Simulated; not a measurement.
## Ti6Ge5: Electric field gradients

The cell is a diffraction structure from the COD, its atoms then relaxed with PBE in this cell.

Space group Ibam (No. 72); a = 7.9540, b = 16.9150, c = 5.2330 Å.

| site | Wyckoff | site symmetry | x | y | z |
| --- | --- | --- | --- | --- | --- |
| Ti1 | 8j | ..m | 0.1126 | 0.1417 | 0.0000 |
| Ti5 | 8j | ..m | 0.2423 | 0.4369 | 0.0000 |
| Ti9 | 8g | .2. | 0.5000 | 0.8085 | 0.2500 |
| Ge13 | 8j | ..m | 0.2992 | 0.2889 | 0.0000 |
| Ge17 | 8j | ..m | 0.4025 | 0.0679 | 0.0000 |
| Ge21 | 4a | 222 | 0.0000 | 0.0000 | 0.7500 |

One atom of each set is listed; the run and its k-mesh use a cell of 22 atoms with edges of 9.71, 9.71, 9.71 Å.

All values are calculated (DFT, LDA, plane waves and PAW, scalar-relativistic, 420 eV cutoff, Γ-centred 8×8×8 k-points, Fermi–Dirac smearing 0.05 eV), not measured.

Conventions: |V_zz| ≥ |V_yy| ≥ |V_xx|, η = (V_xx − V_yy)/V_zz, C_Q = eQV_zz/h.

47Ti: I = 5/2, Q = 302.0 mb; Ge-73: I = 9/2, Q = -196.0 mb. Q values from Pyykkö, Mol. Phys. 116, 1328 (2018).

```
site  atoms                                                    first shell  V_zz (10²¹ V/m²)     η  C_Q (MHz)
 Ti1      4                  7 Ge at 2.62–2.95 Å; also 7 Ti at 3.15–3.24 Å              2.06  0.50       15.0
 Ti5      4                  7 Ge at 2.50–2.86 Å; also 4 Ti at 3.15–3.18 Å             -2.48  0.65      -18.1
 Ti9      4                            6 Ge at 2.59–2.74 Å, 2 Ti at 2.62 Å             -2.99  0.93      -21.8
Ge13      4                            9 Ti at 2.54–2.95 Å, 2 Ge at 3.03 Å            -11.20  0.58       53.1
Ge17      4  7 Ti at 2.50–2.86 Å, 3 Ge at 2.77–3.04 Å; also 2 Ge at 3.48 Å            -11.21  0.12       53.1
Ge21      2                            2 Ge at 2.62 Å, 8 Ti at 2.66–2.87 Å            -10.07  0.91       47.7
```

At Ge17 V_zz points along its shortest bond, to Ti (within 11°).

At this cell the LDA pressure is -8 GPa, so with LDA the cell would shrink if it were relaxed. The run finds no gap above 0.1 eV (a metal, or nearly one), so the gradients can move by 10 % or more with the k-mesh.

Hardware: 4 threads of Arm Neoverse V1 (aarch64; 8 cores open to the job, memory cap 8.0 GiB, no GPU), a shared host with a load of 0.6 a core. Wall time 2.7 min, CPU time 11 min, peak memory 4.1 GiB.
